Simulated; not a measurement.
# Ca2GeN2: which input changes reach the field gradients?

Cell: a measured structure from the Crystallography Open Database (COD), taken as it stands.

```cif
data_Ca2GeN2
_symmetry_space_group_name_H-M 'P4_2/mbc'
_symmetry_Int_Tables_number 135
_cell_length_a 11.2004
_cell_length_b 11.2004
_cell_length_c 5.0482
_cell_angle_alpha 90.000
_cell_angle_beta 90.000
_cell_angle_gamma 90.000
loop_
_atom_site_label
_atom_site_type_symbol
_atom_site_symmetry_multiplicity
_atom_site_Wyckoff_symbol
_atom_site_fract_x
_atom_site_fract_y
_atom_site_fract_z
Ca1 Ca 8 h 0.3672 0.4242 0.0000
Ca9 Ca 8 h 0.0211 0.3498 0.0000
Ge Ge 8 h 0.2547 0.1559 0.0000
N25 N 8 h 0.0899 0.1362 0.0000
N33 N 8 h 0.3358 0.0097 0.0000
```

One atom of each set is listed.

Reference run. The numbers come from a DFT calculation (PBE, plane waves and PAW, scalar-relativistic, 420 eV cutoff, Γ-centred 3×3×7 k-points, Fermi–Dirac smearing 0.05 eV).

It gives V_zz (10²¹ V/m²) Ge 18.07 (η 0.27), N25 4.19 (η 0.61), Ca9 3.06 (η 0.47), among others. Each of these runs changes the input as listed (caps on SCF iterations aside):

A. basis.ecutwfc: not typed → 250 eV
B. basis.ecutwfc: not typed → 450 eV; basis.ecutrho_ratio: not typed → 4

**Question.** How does each run end, and how far do the gradients move?

**Answer.** 

```json
{"run": "A", "Ge V_zz (η)": "18.01 (0.28)", "N25 V_zz (η)": "3.69 (0.60)", "Ca9 V_zz (η)": "3.05 (0.47)", "largest change of a gradient tensor, all atoms": "0.51", "note": "converged; cutoff below the recommended one"}
{"run": "B", "Ge V_zz (η)": "18.07 (0.27)", "N25 V_zz (η)": "4.21 (0.61)", "Ca9 V_zz (η)": "3.07 (0.47)", "largest change of a gradient tensor, all atoms": "0.01", "note": "converged"}
```

Run A moves them most, on N25 (V_zz from 4.19 to 3.69).

On the reference run: The largest force is 0.4 eV/Å, so the atoms aren't at the calculated equilibrium and relaxing them would move these values. The run finds no gap above 0.1 eV (a metal, or nearly one), so the gradients can move by 10 % or more with the k-mesh. Semilocal functionals make gaps too small and can close them, so the real compound need not be a metal.

Time and hardware: 3 timed runs behind this (inputs of 40 atoms) took 40 to 88 s of wall time each, on 4 threads of Arm Neoverse V1. Launch command: `dft run input.yaml --threads 4 --pin off --max-ram 8192MiB --backend cpu --events-out ev --progress --plain --runs-dir out`. The hosts were shared, so the times are rough. The program was a development build.
